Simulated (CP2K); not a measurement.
Runs of CP2K 2026.2 on TaRu. The structure is tetragonal, space group P4/mmm (No. 123). The conventional cell has a = 3.053 Å, b = 3.053 Å, c = 3.389 Å, α = 90.00°, β = 90.00°, γ = 90.00°. Ta (site symmetry 4/mmm) has 8 Ru at 2.74 Å and 4 Ta at 3.05 Å as nearest neighbours. Around Ru (site symmetry 4/mmm) lie 8 Ta at 2.74 Å and 4 Ru at 3.05 Å. 

```tsv
level	gap on the mesh (eV)	pressure (GPa)	relaxed volume (Å³/atom)
PBEsol	none	0.0	(a)
LDA	none	0.0	15.26
PBE	none	0.0	15.92
revPBE	none	0.0	16.06
```

Alike in all rows: task relaxation of cell and atoms; potentials or basis POTENTIAL_UZH Ta GTH-PBE-q13, Ru GTH-PBE-q16; TZVP-MOLOPT-PBE-GTH basis; no spin polarisation; cell relaxed; k mesh 7 × 7 × 6; smearing fermi-dirac 0.05 eV.

Q: Fill in the values left out.

A: (a) 15.49.

Caveats: the basis of atomic orbitals isn't converged, which shifts pressures, moduli and gaps; the potentials were made for another functional, which shifts forces and pressure (some runs).

A k mesh can miss the band edges, and the runs leave out spin-orbit coupling on Ru, Ta.

A gap of «none» marks a metal or a gap under the smearing width.

Wall times with 2 atoms in the input: PBEsol cell relaxation, 8 min; PBE cell relaxation, 8.4 min; revPBE cell relaxation, 9.4 min; LDA cell relaxation, 9.6 min. They ran on one thread of Arm Neoverse V2. Launch command: `OMP_NUM_THREADS=1 cp2k.psmp -i taru_vcrelax.inp -o taru_vcrelax.out`. Each time covers all that its run computed. The hosts were shared with other jobs.
